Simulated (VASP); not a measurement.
A run of VASP 6.6.1 is set up as follows.

INCAR

```
  ALGO = Fast
  EDIFF = 1E-6
  EDIFFG = -0.01
  ENCUT = 600
  GGA = PS
  IBRION = 2
  ISIF = 3
  ISMEAR = 0
  LASPH = True
  LCHARG = False
  LREAL = False
  LWAVE = False
  NELM = 80
  NSW = 60
  PREC = Accurate
  SIGMA = 0.02
```

The input KPOINTS:

```
k-points
0
Gamma
  8 8 2
```

File POSCAR:

```
WS2
1.0
    3.1835163552      0.0000000000      0.0000000000
   -1.5917581776      2.7570060369      0.0000000000
    0.0000000000      0.0000000000     16.9505778900
W S
1 2
Direct
    0.0000000000      0.0000000000      0.0000000000
    0.3333333333      0.6666666667      0.0920005100
    0.3333333333      0.6666666667      0.9079994900
```

Potentials or basis: VASP PAW PBE potentials, release 64 (W_sv, S).

Command:

```console
$ cat potpaw_PBE.64/W_sv/POTCAR potpaw_PBE.64/S/POTCAR > POTCAR
$ mpirun -np 1 vasp_std > vasp.out
```

What does it give for the relaxed cell?

a = 3.147 Å, b = 3.147 Å, c = 17.003 Å, α = 90.00°, β = 90.00°, γ = 120.00°.

What does it give for the space group after relaxing (to 0.05 Å)?

P-6m2 (No. 187).

Estimate the band gap on the k mesh.

2.30 eV, indirect (least direct gap 2.40 eV).

The path:
```tsv
step	energy change (eV)	largest force (eV/Å)	pressure (GPa)	volume (Å³)
1	0.0000	0.1042	-1.02	148.77
2	0.0151	0.6787	2.05	142.04
3	-0.0109	0.1912	0.11	146.08
4	-0.0133	0.0820	-0.06	145.71
5	-0.0139	0.0003	-0.01	145.83
```

Caveat: the PAW data sets were made with another functional, which shifts forces and pressure a little; spin-orbit coupling is left out, which moves the levels of the heavy elements. A hybrid or GW would open this gap; PBEsol tends to underestimate it.

Run time: the PBEsol cell relaxation behind this (3 atoms in its input) took 7.2 min on one MPI rank of Intel Xeon Platinum 8259CL (Skylake/Cascade Lake). The host was shared with other jobs.
